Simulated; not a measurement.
## RbBiS2: how the energy converges with the cutoff

RbBiS2, R-3m, a = 4.155 Å, c = 23.142 Å. The structure is a Materials Project entry; whether it is the stable form wasn't checked. The program: PBE, PAW, cutoff varied, Γ-centred 9×9×9 mesh on 4 atoms, Gaussian smearing 0.02 eV; no spin polarisation. Single points at one geometry, the cutoff alone changed; ΔE is the energy at zero smearing over the run at 600 eV (runs within 0.3 meV/atom of it are left out). The runs up to 350 eV lie under the cutoff recommended for these PAW datasets.

```
cutoff (eV)  ΔE (meV/atom)
        200        2345.58
        250         277.33
        300              ?
        350           1.97
        420           0.53
```

Question: Assume ΔE falls exponentially with the cutoff, fit y = ln ΔE against x, the cutoff in eV, to the other rows, and predict the missing value.

Answer: y = 7.760, 5.625, 0.678, -0.635. Means x = 305.0, y = 3.3570; Σ(Δx)² = 29300, ΣΔxΔy = -1167; the slope is their ratio. y = 15.50 − 0.03982 x, a factor of ten per 58 eV. At 300 eV this gives ΔE = 34.95 meV/atom. The run gave 25.52, a ratio of 1.37. Between neighbouring rows the decay runs from a factor of ten per 45 eV to one per 123 eV, so one exponential is only a rough guide. The fast fall gives way to a slow tail.

Time and hardware: 7 of the runs behind this (PBE single point; inputs of 4 atoms) took 4 to 15 s of wall time each (median 7.7 s), on 2 threads (processor not recorded). The program was a development build.
